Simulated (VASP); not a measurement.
Input of a VASP 6.6.1 run:

INCAR

```
PREC = Accurate ; ENCUT = 520
EDIFF = 1E-7 ; ISMEAR = 0
SIGMA = 0.05 ; LREAL = F
LASPH = T ; NELM = 100
ALGO = Fast ; ISIF = 2
LWAVE = F ; LCHARG = F
GGA = PE ; IVDW = 12
NBANDS = 21
```

KPOINTS

```
Automatic mesh
0
Gamma
  9 9 6
```

POSCAR

```
CdH2O2
1.0
    3.1200292937      0.0000000000      0.0000000000
   -1.5600146469      3.3870449574      0.0000000000
    0.0000000000      0.0000000000      4.6429792900
Cd H O
1 2 2
Direct
    0.0000000000      0.0000000000      0.0000000000
    0.6666666667      0.3333333333      0.5509607200
    0.3333333333      0.6666666667      0.4490392800
    0.6666666667      0.3333333333      0.7593720000
    0.3333333333      0.6666666667      0.2406280000
```

Potentials or basis: VASP PAW PBE potentials, release 64 (Cd, H, O).

Run with:

```console
$ cat potpaw_PBE.64/Cd/POTCAR potpaw_PBE.64/H/POTCAR potpaw_PBE.64/O/POTCAR > POTCAR
$ mpirun -np 1 vasp_std > vasp.out
```

Task: Predict the band gap on the k mesh.

Result: 1.39 eV, indirect (least direct gap 1.74 eV).

Task: What does it give for the dispersion energy per atom?

Result: -0.132 eV.

Stress tensor (GPa, compression positive):
```
14.23  0.00  0.00
 0.00 -3.32 -1.48
 0.00 -1.48  4.35
```

Caveat: an odd mesh through Γ misses points on the zone boundary, where band edges often lie.

Timing: the PBE+D3(BJ) single point behind this (5 atoms in its input) needed 75 s of wall time on one MPI rank of AMD EPYC 9R45 (Zen 5). The host was shared, so the time is rough.
